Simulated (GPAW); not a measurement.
Runs of GPAW 26.7.0 on Pd. The structure is cubic, space group Im-3m (No. 229). The conventional cell has a = 3.145 Å, b = 3.145 Å, c = 3.145 Å, α = 90.00°, β = 90.00°, γ = 90.00°. Pd (site symmetry m-3m) has 8 Pd at 2.72 Å as nearest neighbours. This isn't the form of Pd at room conditions, which is fcc.

| level | gap on the mesh (eV) | pressure (GPa) | relaxed volume (Å³/atom) |
| --- | --- | --- | --- |
| PBEsol | none | 0.0 | 14.70 |
| PBEsol+D3(BJ) | none | 0.0 | (a) |
| PBEsol+D3 | none | 0.0 | 14.28 |
| PBEsol+D3(BJ)+ATM | none | 0.0 | 14.34 |
| PBEsol+D4 | none | 0.0 | (b) |

Alike in all rows: task relaxation of cell and atoms; potentials or basis PAW data sets generated in the run's folder for this functional, pw; no spin polarisation; cell relaxed; k mesh 12 × 12 × 12; cutoff (eV) 600; smearing fermi-dirac 0.05 eV.

Question: Estimate the missing entries.

Answer: (a) 14.21; (b) 14.49.

Caveats: the real-space grid changes only in steps as the cell moves; pairwise dispersion overbinds metals, which lowers pressure and volume (some runs).

A k mesh can miss the band edges, and the runs leave out spin-orbit coupling on Pd.

A gap of «none» marks a metal or a gap under the smearing width.

Timing: 5 timed runs behind this took 24 to 28 s of wall time each (median 26 s), on one thread of Intel Xeon 6975P-C (Granite Rapids). For example: PBEsol+D3(BJ) cell relaxation, 24 s; PBEsol cell relaxation, 26 s; PBEsol+D4 cell relaxation, 27 s; PBEsol+D3 cell relaxation, 28 s. The times give a sense of scale, and aren't a controlled comparison. The hosts were shared with other jobs.
